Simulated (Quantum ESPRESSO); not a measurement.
KNbO3:

```
Nb K O
1.0
     3.99600    0.00000    0.00000
     0.00000    3.99600    0.00000
     0.00000    0.00000    4.06300
Nb K O
1 1 3
Direct
  0.50000 0.50000 0.50000
  0.00000 0.00000 0.01800
  0.00000 0.50000 0.54000
  0.50000 0.00000 0.54000
  0.50000 0.50000 0.04400
```

Measurements of this composition are mostly on another form, of space group No. 38.

Base run:

```yaml
Program: Quantum ESPRESSO 7.5
Functional: PBE
Potentials_or_basis: PseudoDojo 0.4.1 SR PBE standard
Cutoff: 1143 eV
Density_cutoff: 4572 eV
k_mesh: 4 × 4 × 4
Occupations: fermi-dirac, width 0.05 eV
Spin: no spin polarisation
```

Its results: band gap on the k mesh 1.59 eV, indirect (least direct gap 2.43 eV); pressure 3.0 GPa; largest force 0.086 eV/Å.

The run is repeated on the same cell with these changes: functional from PBE to LDA; potentials or basis from PseudoDojo 0.4.1 SR PBE standard to PseudoDojo 0.4.1 SR LDA standard. What comes out?

Band gap on the k mesh 1.50 eV, indirect (least direct gap 2.36 eV); pressure -7.0 GPa; largest force 0.070 eV/Å.

Caveats: the Wannier minimisation didn't converge (some runs).

Cost: of two timed runs behind this (inputs of 5 atoms), the shorter took 8.1 min of wall time and the longer 13 min, on one thread of Arm Neoverse V1 or Arm Neoverse V2. The hosts were shared, so the times are rough.
